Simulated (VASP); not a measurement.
ErN: single point with PBE

The system is ErN.

```
Er N
1.0
     0.00000    2.42405    2.42405
     2.42405    0.00000    2.42405
     2.42405    2.42405    0.00000
Er N
1 1
Cartesian
  0.0000 0.0000 0.0000
  2.4240 2.4240 2.4240
```

```
Program                : VASP 6.6.1
Task                   : single point
Functional             : PBE
Potentials or basis    : VASP PAW PBE potentials, release 64 (Er, N)
Cutoff                 : 520 eV
k mesh                 : 9 × 9 × 9
Occupations            : fermi-dirac, width 0.05 eV
Spin                   : collinear spin, ferromagnetic start
Starting moments       : [3.0, 0.0] μB
Further INCAR settings : ALGO = Normal; EDIFF = 1e-07; NBANDS = 24
```

```yaml
Pressure: 0.3 GPa
Band_gap_on_the_k_mesh: none (metal or under the smearing width)
Net_moment: 2.99 μB per cell
Site_moments: Er +2.80; N +0.10 μB
Valence_electrons_inside_the_program's_atomic_spheres: Er 19.59; N 3.65
```

Levels at points of the mesh, in eV from the Fermi level:
Spin up:
```csv
k point,band 13,band 14,band 15,band 16,band 17,band 18
"(0.00, 0.00, 0.00)",0.18,0.18,0.18,3.38,3.38,3.38
```
Spin down:
| k point | band 8 | band 9 | band 10 | band 11 | band 12 | band 13 | band 14 | band 15 | band 16 | band 17 |
| --- | --- | --- | --- | --- | --- | --- | --- | --- | --- | --- |
| (0.00, 0.00, 0.00) | -1.23 | -0.74 | -0.74 | -0.74 | 0.19 | 1.24 | 1.24 | 1.24 | 3.64 | 3.64 |

Run time: 3.2 min on 1 thread of Intel(R) Xeon(R) Platinum 8488C (Sapphire Rapids), with other jobs on the host, peak memory 0.22 GiB.

Caveat: the magnetic or orbital state may not be the lowest; spin-orbit coupling is left out, which moves the levels of the heavy elements; without U or exact exchange the f levels are misplaced, which can close gaps and shift moments and volumes. With open d or f shells a metallic result of PBE can be an artefact of self-interaction; +U or a hybrid may open a gap.
